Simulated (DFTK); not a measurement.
A run of DFTK 0.8.2:

File run.jl:

```julia
using DFTK
using PseudoPotentialData
using Unitful, UnitfulAtomic
using LinearAlgebra, Printf
include("save.jl")
disable_threading()

lines     = readlines("GaP.xyz")
cell_ang  = reshape(parse.(Float64, split(match(r"Lattice=\"([^\"]+)\"", lines[2])[1])), 3, 3)
lattice   = austrip(1u"Å") * cell_ang
symbols   = [Symbol(split(l)[1]) for l in lines[3:end]]
positions = [round.(cell_ang \ parse.(Float64, split(l)[2:4]); digits=9) for l in lines[3:end]]
pseudopotentials = PseudoFamily("dojo.nc.sr.pbe.v0_4_1.standard.upf")
elements = Dict(s => ElementPsp(s, pseudopotentials) for s in unique(symbols))
atoms    = [elements[s] for s in symbols]

build_model(lattice, positions; symmetries=true) =
    model_DFT(lattice, atoms, positions;
              functionals=PBE(),
              temperature=austrip(0.05u"eV"),
              smearing=Smearing.FermiDirac(),
              symmetries)
Ecut  = 40.0  # hartree
kgrid = [6, 6, 3]
tol   = 1e-6
to_GPa = ustrip(uconvert(u"GPa", 1u"hartree/bohr^3"))

model = build_model(lattice, positions)
basis = PlaneWaveBasis(model; Ecut, kgrid)
display(basis)
scfres = self_consistent_field(basis;
                               tol,
                               nbandsalg=AdaptiveBands(model; n_bands_converge=23))
display(scfres.energies)
@printf "Fermi level: %.6f eV\n" ustrip(auconvert(u"eV", something(scfres.εF, NaN)))
forces = compute_forces_cart(scfres)
println("Forces (eV/Å)")
for (s, f) in zip(symbols, forces)
    @printf "%-3s %12.6f %12.6f %12.6f\n" s ustrip.(auconvert.(u"eV/Å", f))...
end
stress = compute_stresses_cart(scfres)
println("Stress (GPa)")
display(round.(stress * to_GPa; digits=4))
println("Levels at the first k-point (eV): ", round.(ustrip.(auconvert.(u"eV", scfres.eigenvalues[1][1:scfres.n_bands_converge])); digits=4))
save_scf!(scfres; forces, stress)

points = Dict("G" => [0.0, 0.0, 0.0], "A" => [0.0, 0.0, 0.5], "H" => [0.3333333333, 0.3333333333, 0.5], "K" => [0.3333333333, 0.3333333333, 0.0], "L" => [0.5, 0.0, 0.5], "M" => [0.5, 0.0, 0.0])
segments = [("G", "M", 6), ("M", "K", 4), ("K", "G", 7), ("G", "A", 3), ("A", "L", 6), ("L", "H", 4), ("H", "A", 7), ("L", "M", 3), ("K", "H", 3)]
kcoords = vcat([[points[a] + t * (points[b] - points[a]) for t in range(0, 1, n)] for (a, b, n) in segments]...)
bands = compute_bands(scfres, ExplicitKpoints(kcoords); n_bands=25, tol=1e-5)
for (k, ε) in zip(bands.basis.kpoints, bands.eigenvalues)
    @printf "%d %8.4f %8.4f %8.4f " k.spin k.coordinate...
    println(join([@sprintf("%9.4f", e) for e in ustrip.(auconvert.(u"eV", ε .- scfres.εF))]))
end
results["band_energies"] = rows(bands.eigenvalues); results["band_kpoints"] = rows(kcoords)
```

File GaP.xyz:

```xyz
4
Lattice="3.8417188846 0.0000000000 0.0000000000 -1.9208594423 3.3270261483 0.0000000000 0.0000000000 0.0000000000 6.3329327300" Properties=species:S:1:pos:R:3 pbc="T T T"
Ga    -0.0000000002      2.2180174323      0.0003450815
Ga     1.9208594425      1.1090087160      3.1668114465
P     -0.0000000002      2.2180174323      2.3681717595
P      1.9208594425      1.1090087160      5.5346381245
```

Potentials or basis: dojo.nc.sr.pbe.v0_4_1.standard.upf (PBE).

Command:

```sh
$ julia --threads=1 run.jl  # save.jl only writes the numbers to a file and isn't shown; printed stress counts tension as positive; times include loading and compiling
```

Hardware: 1 thread of AMD EPYC 7571 (shared host).

Problem. How long does it take, and how much memory?

Solution. Wall time 12 min on 1 thread of AMD EPYC 7571, on a shared host, peak memory 2.4 GiB. Counts: scf iterations 12, k points 21, plane waves 6624, bands 23.
